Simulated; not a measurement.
**Notes on BiSI**

```
CELL_PARAMETERS angstrom
8.44586 0.00000 0.00000
0.00000 10.13303 0.00000
0.00000 0.00000 4.13308
ATOMIC_POSITIONS crystal
Bi 0.13000 0.12700 0.25000
Bi 0.87000 0.87300 0.75000
Bi 0.63000 0.37300 0.25000
Bi 0.37000 0.62700 0.75000
I 0.48000 0.82000 0.25000
I 0.52000 0.18000 0.75000
I 0.98000 0.68000 0.25000
I 0.02000 0.32000 0.75000
S 0.82500 0.04000 0.25000
S 0.17500 0.96000 0.75000
S 0.32500 0.46000 0.25000
S 0.67500 0.54000 0.75000
```

Single point with r2SCAN, no spin polarisation. Cutoff 500 eV, PAW datasets, 3×3×6 Γ-centred k mesh, fermi-dirac filling (width 0.0158 eV).

Q: Which atom feels the largest force, and which way?

A: The largest is on I7 (and as large on other atoms): 1.44 eV/Å, components (0.94, -1.10, 0.00). It makes 134° with the line to a nearest neighbour, Bi2 at 2.99 Å.

Q: Describe some of the short contacts.

A: Bi–S at 2.70 Å: least valence density 0.40 e/Å³ and ELF 0.43 there. Bi–I at 2.99 Å: least valence density 0.30 e/Å³ and ELF 0.37 there. These are pseudo-fields; inside the PAW spheres they differ from the all-electron ones.

Q: What is the character of the valence top and the conduction bottom?

A: Within 0.7 eV of the edges, the states project mainly on I p (46 %) and S p (42 %) below the gap and on Bi p (64 %) and S p (18 %) above it.

Q: Which element gives electrons and which takes them?

A: Bader charges in e: Bi +1.29, S -0.85, I -0.44. In the mean Bi gives up most and S takes most.

Q: What does the stress say?

A: The pressure is 4.9 GPa (compression positive), so with the atoms held at these fractions the cell would first expand; the forces are large, so a full relaxation may end otherwise. The principal stresses -0.4, 7.0, 8.0 GPa differ, so its shape would change too.

Q: What is the formation energy?

A: -0.37 eV an atom against the elements' usual phases (free molecules for gases, crystals otherwise, with no correction for O₂ or N₂), so it is bound against them; other compounds may still compete. Relaxing would lower it.

Q: Is there a gap, and of what kind?

A: The gap is 1.61 eV, indirect (the least direct gap found is 1.80 eV).

Origin: a database entry at a rescaled volume. Caveats: no spin-orbit coupling, which can shift this gap by tenths of an eV.

Timing: the run behind this (12 atoms in its input) took 2.2 min (wall time) on one thread (processor not recorded). The program was a development build.
